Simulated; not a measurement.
How far is PAW off for HfH₂?

```xyz
3
Lattice="-1.7194 1.7412 2.1805 1.7412 -1.7194 2.1805 1.7368 1.7368 -2.1631" Properties=species:S:1:pos:R:3 pbc="T T T"
Hf    0.0000    0.0000    0.0000
H     0.0141    1.7445    1.0989
H     1.7445    0.0141    1.0989
```

Atom numbers follow the list: Hf1, H2, H3.

The conventional cell has a = 4.361 Å, b = 4.894 Å, c = 3.273 Å, α = 90.00°, β = 130.96°, γ = 90.00°. Hf (atom 1) is surrounded by 8 H at 2.04 to 2.06 Å. H (atom 2) has 4 Hf at 2.04 to 2.06 Å and 2 H at 2.18 Å as nearest neighbours.

The geometry is COD entry 2310961, unchecked; take it as a test cell. The listed cell was then made from it by scaling, straining or moving an atom.

No spin–orbit coupling, which matters for the heavy atoms here.

Levels of theory: DFT, LDA, PAW with the program's default frozen-core files, scalar-relativistic; DFT, LDA, all-electron PAW with datasets made for the crystal, scalar-relativistic; DFT, LDA, all-electron LAPW, scalar-relativistic.

For PAW: a Γ-centred 12×12×12 k mesh, Fermi–Dirac smearing of 0.03 eV, cutoff 420 eV, no spin polarisation; the PAW files were made with PBE, and the program remakes their frozen cores for this functional. The crystal-made all-electron datasets (AE datasets) take a cutoff of 420 eV at this cell. LAPW targets a basis error of 0.5 meV/atom. The runs share mesh, smearing and spin set-up. Plane-wave (PAW) pressures include the program's estimate of the Pulay term.

Stress and pressure are positive in compression.

The change that made this cell: equal xy, yz and zx engineering shear strains of +1 %.

No spin–orbit coupling: at heavy atoms the gradients can be off by tens of per cent for that reason.

In a metal, gradients converge slowly with the k mesh: the values move by tens of per cent from one mesh to another, at times in sign, so only the comparison on one mesh counts.

```csv
quantity,PAW,AE datasets,LAPW
pressure (GPa),-8.35,-8.33,-8.33
stress xx (GPa),-8.03,-8.01,-8.00
stress zz (GPa),-8.99,-8.97,-8.97
stress yz (GPa),-0.52,-0.52,-0.52
stress xz (GPa),-0.52,-0.52,-0.52
stress xy (GPa),-0.09,-0.09,-0.09
"force on H2, x (eV/Å)",0.040,0.040,0.040
largest principal field gradient Vzz at Hf1 (10²¹ V/m²),?,-4.15,–
```

Task: Give the missing entry: row "largest principal field gradient Vzz at Hf1 (10²¹ V/m²)", column "PAW".

Result: -3.97.

Time and hardware: 3 timed runs behind this (inputs of 3 atoms) took 12 s to 1.8 min of wall time each, on one thread of Arm Neoverse V2. Launch command: `dft run input.yaml --threads 1 --pin off --max-ram 4096MiB --backend cpu --events-out ev --progress --plain --runs-dir out`. The hosts were shared, and the program was a development build.
